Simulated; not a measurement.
Run on GdGa2 (P6/mmm) — U = 1 eV on Gd f

Level of theory: DFT, PBE+U, all-electron LAPW, scalar-relativistic.

Command: `dft run input.yaml --threads 2 --pin off --max-ram 6144MiB --backend cpu --events-out ev --progress --plain --runs-dir out`

```yaml
crystal:
  lattice:
    - [4.223, 0.0, 0.0]
    - [-2.1115, 3.6572252802, 0.0]
    - [0.0, 0.0, 4.137]
  atoms:
    - { symbol: Gd, position: [0.0, 0.0, 0.0], spin: 7.0 }
    - { symbol: Ga, position: [0.3333333333, 0.6666666667, 0.5] }
    - { symbol: Ga, position: [0.6666666667, 0.3333333333, 0.5] }
magnetization:
  spin_polarized: true
kpoints:
  mp_grid: { grid: [7, 7, 6] }
scf:
  occupations: { method: fermi_dirac, width: 0.03 }
hamiltonian:
  xc: pbe
  pseudopotentials: { kind: all_electron, lapw: { basis_error: 0.001 } }
  hubbard: { sites: [{ species: Gd, l: f, u_eff: 1 }] }
output:
  forces: true
  stress: true
  eigenvalues: true
  hubbard: { sites: [{ species: Gd, l: f }] }
  populations: true
```

Log:

```
Gd: projections on atomic orbitals take those of the free atom 1s2 2s2 2p6 3s2 3p6 3d10 4s2 4p6 4d10 4f7 5s2 5p6 5d1 6s2, of charge +0.00 (hamiltonian.pseudopotentials.projection_atoms)
Ga: projections on atomic orbitals take those of the free atom 1s2 2s2 2p6 3s2 3p6 3d10 4s2 4p1, of charge +0.00 (hamiltonian.pseudopotentials.projection_atoms)
LAPW: plane waves up to 9.241 Å⁻¹, error target 1.0e-3 eV per atom; small_component_spin mean_spin; Ga in spheres of 1.219 Å, 21 of its electrons in bands, Dirac shells []; Gd in spheres of 1.331 Å, 36 of its electrons in bands, Dirac shells [] (how accurate: hamiltonian.pseudopotentials.lapw.basis_error, Limitations)
Engine: dft
Pseudopotentials: kind: all_electron
Pseudopotential: Gd, LAPW, valence charge 36, lapw/all_electron/scalar/gaussian/Gd, Koelling and Harmon's equation, gaussian nucleus
Pseudopotential: Ga, LAPW, valence charge 21, lapw/all_electron/scalar/gaussian/Ga, Koelling and Harmon's equation, gaussian nucleus
Functional definition: PBE
  parameter kappa = 0.804
  parameter beta = 0.06672455060314922
  exchange = pbe_x(kappa = kappa, mu = beta*pi^2/3)
  correlation = pbe_c(beta = beta)
Crystal: 3 atoms, lattice volume = 63.894 Å³
Basis set: ecut = 325.36413968065074 eV, 877 PW (Γ), exchange–correlation at level 2
Bands: 51, of which v1, the nominal top of the filled ones, is band 39 counted from 1 (38 counted from 0)
Symmetry: 24 space group operations
Space group: P6/mmm (ITA 191), of the structure as read, at distance tolerance 4.0e-5 Å
Magnetic group: BNS 191.233 (UNI 1463), of the structure as read, at distance tolerance 4.0e-5 Å
k-points: 32 of 294
Non-local potential: Gd, projectors of the file, none
Non-local potential: Ga, projectors of the file, none
Initial density: superposition of atomic densities (chi_scale 0.1, normalization cell, long waves kept (reshape's long-wave potential 0.00 eV rms))
Starting moments: Σ|m| = 7 μB on 1 of 3 sites
Initial wavefunctions: plane waves of lowest kinetic energy (no species holds an atomic orbital)
[...]
  max |Σ_I F_I| component: 4.63e-18 eV/Å
--- Stress (GPa, compression-positive) ---
        1.187657       0.000000       0.000000
        0.000000       1.187657       0.000000
        0.000000       0.000000       1.072489
  P = ⅓ Tr σ = 1.1493 GPa (11.493 kbar)
--- Band table (eV; the first three rows and the last of 64) ---
  k-point 0 ↑: bands = ["-350.9105", "-257.9500", "-257.9500", "-257.9426", "-129.4721", "-129.4721", "-129.4700", "-129.4617", "-129.4617", "-129.1706", "-129.1667", "-79.9125", "-79.9125", "-79.8904", "-79.8904", "-79.8825", "-79.8787", "-30.9802", "-8.3713", "-8.2946", "-8.2946", "-0.5026", "-0.4228", "-0.4228", "-0.3785", "-0.3785", "-0.2371", "-0.2371", "-0.1187", "-0.1187", "-0.0682", "4.465 …
  k-point 1 ↑: bands = ["-350.9105", "-257.9500", "-257.9500", "-257.9426", "-129.4721", "-129.4721", "-129.4700", "-129.4617", "-129.4617", "-129.1706", "-129.1667", "-79.9125", "-79.9125", "-79.8904", "-79.8904", "-79.8825", "-79.8787", "-30.9793", "-8.4042", "-8.2918", "-8.2918", "-0.4975", "-0.4226", "-0.4226", "-0.3812", "-0.3812", "-0.2406", "-0.2406", "-0.1161", "-0.1161", "-0.0642", "4.701 …
  k-point 2 ↑: bands = ["-350.9105", "-257.9500", "-257.9500", "-257.9426", "-129.4721", "-129.4721", "-129.4700", "-129.4617", "-129.4617", "-129.1706", "-129.1667", "-79.9125", "-79.9125", "-79.8904", "-79.8904", "-79.8825", "-79.8787", "-30.9775", "-8.4689", "-8.2864", "-8.2864", "-0.4876", "-0.4221", "-0.4221", "-0.3866", "-0.3866", "-0.2471", "-0.2471", "-0.1115", "-0.1115", "-0.0561", "5.272 …
  k-point 31 ↓: bands = ["-344.8584", "-251.9382", "-251.9382", "-251.9355", "-129.1679", "-129.1672", "-123.5161", "-123.5158", "-123.5158", "-123.5141", "-123.5141", "-79.9145", "-79.9039", "-79.8993", "-79.8888", "-79.8791", "-79.8784", "-27.8424", "-6.2127", "-6.1053", "-6.0663", "-0.6895", "-0.5089", "-0.4711", "-0.4377", "-0.2758", "-0.2210", "-0.0974", "-0.0859", "-0.0754", "0.0870", "7.298 …
Occupation matrices written to <dir>
--- Löwdin populations: 3 sites ---
  site symbol       q [e]    m [muB]
     0     Gd     63.3677     7.2760
     1     Ga     31.3015    -0.0235
     2     Ga     31.3015    -0.0235
  spilling = 0.000233 (of n_electrons = 126.000000)
--- Occupation matrices: 1 shell (run DFT+U table (ortho-atomic); ε = 2.90e-3) ---
  Gd0 f_4F: site group D6h (6/mmm)
  Gd0 f_4F up     Tr n = 6.9938  λ = 0.999 0.999 0.999 0.999 0.999 0.999 1.000  [7× z3 0.14 E1u(0.29)]
  Gd0 f_4F dn     Tr n = 0.0657  λ = 0.004 0.007 0.007 0.009 0.012 0.012 0.014  [x(x2-3y2) 1.00 B1u(1.00) | 3× xz2 0.33 E1u(0.67) | 3× z3 0.33 E2u(0.67)]
  Tr n, λ and their labels are of the run-group-symmetrised matrices; stabiliser: 24 of 48 elements of G0×{1,Θ} (closed), max defect 5.9e-15 at τ = 6.2e-4
```

populations.tsv:

```
# site	symbol	l	j	q_up	q_dn
# orbitals = lowdin
# n_electrons = 126.000000
# spilling = 0.000233
# projection_atom_Gd: 1s2 2s2 2p6 3s2 3p6 3d10 4s2 4p6 4d10 4f7 5s2 5p6 5d1 6s2
# projection_atom_Ga: 1s2 2s2 2p6 3s2 3p6 3d10 4s2 4p1
0	Gd	0_1S	-	1.000000	1.000000
0	Gd	0_2S	-	0.999985	0.999985
0	Gd	0_3S	-	0.999798	0.999800
0	Gd	0_4S	-	0.997874	0.997924
0	Gd	0_5S	-	0.966364	0.971229
0	Gd	0_6S	-	0.160974	0.145507
0	Gd	1_2P	-	3.000000	3.000000
0	Gd	1_3P	-	2.999998	2.999998
0	Gd	1_4P	-	2.999903	2.999903
0	Gd	1_5P	-	2.988418	2.981693
0	Gd	2_3D	-	4.999998	4.999998
0	Gd	2_4D	-	4.999949	4.999960
0	Gd	2_5D	-	1.214735	0.884207
0	Gd	3_4F	-	6.993831	0.065665
1	Ga	0_1S	-	0.999991	0.999991
1	Ga	0_2S	-	0.999539	0.999533
1	Ga	0_3S	-	0.989499	0.989364
1	Ga	0_4S	-	0.480448	0.493079
1	Ga	1_2P	-	2.999992	2.999992
1	Ga	1_3P	-	2.996952	2.996904
1	Ga	1_4P	-	1.182152	1.193872
1	Ga	2_3D	-	4.990407	4.989735
2	Ga	0_1S	-	0.999991	0.999991
2	Ga	0_2S	-	0.999539	0.999533
2	Ga	0_3S	-	0.989499	0.989364
2	Ga	0_4S	-	0.480448	0.493079
2	Ga	1_2P	-	2.999992	2.999992
2	Ga	1_3P	-	2.996952	2.996904
2	Ga	1_4P	-	1.182152	1.193872
2	Ga	2_3D	-	4.990407	4.989735
```

Site moments (μB): Gd1 7.05, Ga2 -0.02, Ga3 -0.02. Cell moment 7.23 μB.

The magnetic group in the log treats spin as a scalar label, without spin–orbit coupling.

Spin–orbit coupling is left out although heavy atoms are present. With open f shells a run can end in a state that isn't the lowest. The magnetic state is the one that this cell and start allow. It needn't be the compound's measured order, which may need a larger cell or be absent.

It took 14 s on 2 threads of AMD EPYC 9R45 (Zen 5), on a shared host, peak memory 0.76 GiB.
